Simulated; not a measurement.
Runs of the program on CaCo2As2. The structure is tetragonal, space group I4/mmm (No. 139). The conventional cell has a = 4.009 Å, b = 4.009 Å, c = 10.094 Å, α = 90.00°, β = 90.00°, γ = 90.00°. Around As (site symmetry 4mm) lie 4 Co at 2.31 Å. Around Co (site symmetry -4m2) lie 4 As at 2.31 Å. Ca (site symmetry 4/mmm) has 8 As at 3.15 Å and 8 Co at 3.22 Å as nearest neighbours. The cell is a database's computed one.

```tsv
task	level	spin	U	cell	k mesh	cutoff (eV)	hubbard projectors	double counting	gap on the mesh (eV)	pressure (GPa)	moment (μB)	largest force (eV/Å)
density of states	r2SCAN+U	collinear, antiferromagnetic start	Co d U = 2 eV	as given	7 × 7 × 7	500	ortho-atomic (the default)	fll (the default)	none	(b)	0.00	1.76
density of states	r2SCAN	collinear, antiferromagnetic start	-	as given	7 × 7 × 7	500	-	-	none	0.0	(a)	0.02
relaxation of cell and atoms	PBEsol	collinear, ferromagnetic start	-	relaxed	9 × 9 × 9	420	-	-	none	0.0	1.22	-
single point	PBEsol	collinear, ferromagnetic start	-	as given	9 × 9 × 9	420	-	-	none	-2.7	(c)	0.13
```

Alike in all rows: potentials or basis built-in PAW; smearing fermi-dirac 0.05 eV.

Q: Fill in the values left out.

A: (a) 1.61; (b) 10.7; (c) 1.34.

Caveats: the PAW data sets come from PBE, with cores solved anew for the run's functional, which leaves a small shift of forces and pressure; the magnetic or orbital state may not be the lowest (some runs); the density of states is complete only up to the lowest level of the last band computed (some runs); the U is typed as a test and isn't derived for this compound (some runs); forces of over 1 eV/Å show positions far from the minimum, so gaps and moduli don't describe the material at rest (some runs); the plane-wave basis is chosen anew once the cell has moved, so the energies of steps on either side of that aren't comparable (some runs).

A k mesh can miss the band edges, and the runs leave out spin-orbit coupling on As.

A gap of «none» marks a metal or a gap under the smearing width.

Not every run made on this cell is shown here.

Cost: 4 timed runs behind this (inputs of 5 atoms) took 28 s to 12 min of wall time each, on 2 threads of Arm Neoverse V2. Of these: PBEsol single point, 28 s; PBEsol cell relaxation, 2.3 min. Launch command: `dft run input.yaml --threads 2 --pin off --max-ram 5632MiB --backend cpu --events-out ev --progress --plain --runs-dir out`. Each time covers all that its run computed. The hosts were shared, so the times are rough. The program was a development build.
